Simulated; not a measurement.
# TiTe: relaxed-ion elastic tensor

The calculation used DFT PBE, scalar-relativistic, plane waves, PAW. Cutoff 420 eV, 12×12×6 k-points (Γ-centred), Fermi-Dirac smearing of 0.15 eV. No spin polarisation.

The cell, relaxed at this level:
```xyz
4
Lattice="3.7155 0.0000 0.0000 -1.8577 3.2177 0.0000 0.0000 0.0000 7.2129" Properties=species:S:1:pos:R:3 pbc="T T T"
Ti    0.0000    0.0000    0.0000
Ti    0.0000    0.0000    3.6065
Te    0.0000    2.1451    1.8032
Te    1.8577    1.0726    5.4097
```

It was relaxed at this level from a cell as deposited in COD. In a metal, frequencies and elastic constants depend on the k mesh and the smearing, soft modes and shear constants most. Spin–orbit coupling is left out, which matters for heavy elements.

**Question.** Give the relaxed-ion elastic constants (GPa, Voigt order xx yy zz yz xz xy, on the Cartesian axes of the cell above).

**Answer.**
```
115.5  39.6  75.2   0.0   0.0   0.0
 39.6 115.5  75.2   0.0   0.0   0.0
 75.2  75.2 165.5   0.0   0.0   0.0
  0.0   0.0   0.0  98.0   0.0   0.0
  0.0   0.0   0.0   0.0  98.0   0.0
  0.0   0.0   0.0   0.0   0.0  37.9
```

**Question.** Is the crystal stable against homogeneous strain?

**Answer.** Yes: the least eigenvalue of the tensor is 37.9 GPa.

**Question.** And the moduli of a polycrystal (Hill averages)?

**Answer.** B = 82 GPa, G = 53 GPa, E = 131 GPa, ν = 0.23.

The PBE elastic-constant run behind this (4 atoms in its input) took 12 min of wall time on one thread of Intel Xeon at 2.7 GHz, with a peak memory of 0.87 GiB. Command: `dft run input.yaml --threads 1 --pin off --max-ram 2560MiB --backend cpu --events-out ev --progress --plain --runs-dir out`. The host was shared, so the time is rough. The program was a development build.
